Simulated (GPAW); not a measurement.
Runs of GPAW 26.7.0 on MgO2. It takes space group Pa-3 (No. 205, cubic). Conventional cell: a = 4.829 Å, b = 4.829 Å, c = 4.829 Å, α = 90.00°, β = 90.00°, γ = 90.00°. Mg (site symmetry -3) has 6 O at 2.07 Å as nearest neighbours. O (site symmetry 3) has 1 O at 1.50 Å as nearest neighbours. The cell is a database's computed one.

| task | level | potentials or basis | cell | k mesh | optimizer | fmax | max steps | target pressure | convergence | gap on the mesh (eV) | pressure (GPa) | largest force (eV/Å) |
| --- | --- | --- | --- | --- | --- | --- | --- | --- | --- | --- | --- | --- |
| relaxation of cell and atoms | PBEsol | PAW data sets generated in the run's folder for this functional, pw | relaxed to 10 GPa | 4 × 4 × 4 | BFGS | 0.02 eV/Å | 60 | 10 GPa | density=1e-05 forces=0.0001 | (b) | 10.1 | 0.01 |
| relaxation of cell and atoms | PBEsol | PAW data sets generated in the run's folder for this functional, pw | relaxed | 4 × 4 × 4 | BFGS | 0.02 eV/Å | 60 | - | density=1e-05 forces=0.0001 | 3.97 | 0.0 | - |
| relaxation of cell and atoms | PBEsol | PAW data sets generated in the run's folder for this functional, pw | relaxed to 5 GPa | 4 × 4 × 4 | BFGS | 0.02 eV/Å | 60 | 5 GPa | density=1e-05 forces=0.0001 | 4.09 | 5.1 | 0.01 |
| relaxation of cell and atoms | PBEsol | PAW data sets generated in the run's folder for this functional, pw | relaxed to 2 GPa | 4 × 4 × 4 | BFGS | 0.02 eV/Å | 60 | 2 GPa | density=1e-05 forces=0.0001 | (a) | 1.7 | 0.02 |
| single point | PBEsol | PAW data sets generated in the run's folder for this functional, pw | as given | 6 × 6 × 6 | - | - | - | - | - | 3.89 | 0.9 | 0.37 |
| relaxation of cell and atoms | PBEsol | PAW data sets generated in the run's folder for this functional, pw | relaxed to 20 GPa | 4 × 4 × 4 | BFGS | 0.02 eV/Å | 60 | 20 GPa | density=1e-05 forces=0.0001 | 4.37 | 20.1 | 0.01 |

Alike in all rows: no spin polarisation; cutoff (eV) 800; smearing fermi-dirac 0.05 eV.

Task: Fill in the values left out.

Result: (a) 4.00; (b) 4.19.

Caveats: the real-space grid changes only in steps as the cell moves (some runs).

A k mesh can miss the band edges.

Wall times with 12 atoms in the input: PBEsol single point, 2.9 min on one thread of Intel Xeon Platinum 8375C (Ice Lake); PBEsol cell relaxation (5 runs), 6.5 to 10 min each on one thread of Arm Neoverse V2. The times give a sense of scale, and aren't a controlled comparison. The hosts were shared with other jobs, which can slow a run.
